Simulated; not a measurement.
**MnO2: the effect of functional**

MnO2:

```
CELL_PARAMETERS angstrom
2.83741 0.00000 0.00000
-1.41870 2.45727 0.00000
0.00000 0.00000 4.57049
ATOMIC_POSITIONS crystal
Mn 0.00000 0.00000 0.50000
O 0.33333 0.66667 0.70629
O 0.66667 0.33333 0.29371
```

Measurements of this composition are mostly on another form, of space group No. 136.

The cell isn't the ideal one: volume scaled by 0.98.

Alike in all runs:

| Item | Value |
| --- | --- |
| Program | unnamed code |
| Task | single point |
| Potentials or basis | all-electron LAPW, scalar-relativistic |
| Basis error allowed | 0.002 eV/atom |
| k mesh | 11 × 11 × 6 |
| Occupations | fermi-dirac, width 0.05 eV |
| Spin | collinear spin, ferromagnetic start |
| Starting moments | [4.0, 0.0, 0.0] μB |

Q: One run gave: gap on the mesh 0.67 eV; pressure 2.0 GPa; largest force 0.13 eV/Å. Which functional did it use?
A. LDA
B. r2SCAN
C. PBEsol

A: C.

```csv
functional,cutoff,gap on the mesh (eV),pressure (GPa),largest force (eV/Å)
LDA,423 eV (chosen from the basis error),0.37,-4.6,0.24
PBEsol,424 eV (chosen from the basis error),0.67,2.0,0.13
r2SCAN,424 eV (chosen from the basis error),1.89,3.4,0.22
```

Caveats: an odd mesh through Γ misses points on the zone boundary, where band edges often lie; a cell with one magnetic atom can't hold antiferromagnetic order, which such compounds often take.

Runs at the PBE level aren't shown here.

Wall-clock times with 3 atoms in the input: PBEsol single point, 47 s; LDA single point, 52 s; r2SCAN single point, 66 s. They ran on 4 threads of Intel Xeon at 2.5 GHz (Skylake/Cascade Lake). Launch command: `dft run input.yaml --threads 4 --pin off --max-ram 12288MiB --backend cpu --events-out ev --progress --plain --runs-dir out`. This isn't a like-for-like benchmark. The hosts were shared, and the program was a development build.
